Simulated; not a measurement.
## HfO2: the effect of target pressure

The system is HfO2.

```
CELL_PARAMETERS angstrom
0.00000 2.55750 2.55750
2.55750 0.00000 2.55750
2.55750 2.55750 0.00000
ATOMIC_POSITIONS crystal
Hf 0.00000 0.00000 0.00000
O 0.75000 0.75000 0.75000
O 0.25000 0.25000 0.25000
```

Measurements of this composition are mostly on another form, of space group No. 14.

Alike in all runs:

- Program: an electronic-structure code
- Task: relaxation of cell and atoms
- Functional: PBE
- Potentials or basis: built-in PAW
- Cutoff: 420 eV (not typed: the program's choice for these potentials)
- k mesh: 9 × 9 × 9
- Occupations: fermi-dirac, width 0.05 eV
- Spin: no spin polarisation

Each run relaxes the cell or the atoms first.

```tsv
target pressure	relaxed volume (Å³/atom)	gap on the mesh (eV)
0 GPa	11.04	3.85
2 GPa	10.95	3.88
5 GPa	10.83	3.91
10 GPa	10.63	3.95
20 GPa	10.29	4.04
30 GPa	?	?
```

What does the run with target pressure 30 GPa give?

Relaxed volume 10.00 Å³/atom; gap on the mesh 4.10 eV.

Worked out: In Murnaghan's law V^(-B') rises as a straight line in P. The other rows fit best with B' = 3.7, V0 = 11.04 Å³/atom and B0 = 249 GPa, which gives 9.99 Å³/atom at 30 GPa, against the run's 10.00. A straight line through the other rows of the gap on the mesh, of slope 0.0092 eV per GPa, extrapolates to 4.13 eV, against the run's 4.10.

Caveats: odd divisions of the mesh miss points on the zone boundary, where band edges often lie, so the gap on the mesh can be too wide; the plane-wave basis is chosen anew once the cell has moved, so the energies of steps on either side of that aren't comparable; spin-orbit coupling is left out, which moves the levels of the heavy elements.

A k mesh can miss the band edges.

Run times: 6 timed runs behind this (PBE cell relaxation; inputs of 3 atoms) needed 5.5 to 7.2 s of wall time each (median 6.3 s), on 2 threads of Arm Neoverse V1. Launch command: `dft run input.yaml --threads 2 --pin off --max-ram 5632MiB --backend cpu --events-out ev --progress --plain --runs-dir out`. The hosts were shared, so the times are rough. The program was a development build.
